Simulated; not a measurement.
## How much does the functional matter for the cell of LaSiRu?

The starting cell is an entry of the Crystallography Open Database (1993):

```yaml
crystal:
  lattice:
    - [4.21100, 0.00000, 0.00000]
    - [0.00000, 4.21100, 0.00000]
    - [0.00000, 0.00000, 7.07800]
  atoms:
    - { symbol: La, position: [0.50000, 0.00000, 0.67900] }
    - { symbol: La, position: [0.00000, 0.50000, 0.32100] }
    - { symbol: Si, position: [0.50000, 0.00000, 0.17500] }
    - { symbol: Si, position: [0.00000, 0.50000, 0.82500] }
    - { symbol: Ru, position: [0.00000, 0.00000, 0.00000] }
    - { symbol: Ru, position: [0.50000, 0.50000, 0.00000] }
```

Atoms and cell were relaxed at zero pressure with plane-wave PAW DFT (one set of PAW datasets, made under PBE, for all functionals; 420 eV, r2SCAN 500 eV; 8×8×5 Γ-centred mesh, fermi-dirac occupations of width 0.100 eV; no spin polarisation, no spin-orbit coupling, no dispersion correction), keeping the symmetry (P4/nmm, No. 129).

How do the functionals compare with each other and with the entry?

The relaxed conventional cells:

| functional | a (Å) | c (Å) | volume (Å³/atom) | formation energy (eV/atom) |
| --- | --- | --- | --- | --- |
| LDA | 4.182 | 6.956 | 20.28 | -0.790 |
| PBEsol | 4.210 | 7.029 | 20.76 | -0.798 |
| PBE | 4.256 | 7.163 | 21.63 | -0.781 |
| r2SCAN | 4.249 | 7.186 | 21.62 | -0.847 |
| the entry | 4.211 | 7.078 | 20.92 | – |

LDA gives the smallest volume and PBE the largest, 6.7 % more, the usual order, since LDA overbinds and PBE's gradient terms loosen the lattice. Against the entry's volume: LDA -3.1 %, PBEsol -0.7 %, PBE +3.4 %, r2SCAN +3.3 %; PBEsol comes nearest. The formation energies span 0.07 eV an atom, lowest under r2SCAN.

Caveats: each relaxation keeps the start's symmetry, so a distorted cell may lie lower; computed cells are at 0 K with fixed nuclei, while the entry holds thermal expansion, often some tenths of a per cent in volume and more in soft crystals; formation energies are at zero smearing against the elements' usual phases under the same functional, gases as free molecules, uncorrected.

Time and hardware: 5 timed runs behind this (inputs of 6 atoms) took 52 s to 2.2 min of wall time each (median 57 s), on 2 threads of Intel Xeon Platinum 8488C (Sapphire Rapids). Launch command: `dft run input.yaml --threads 2 --pin off --max-ram 5632MiB --backend cpu --events-out ev --progress --plain --runs-dir out`. The hosts were shared with other jobs. The program was a development build.
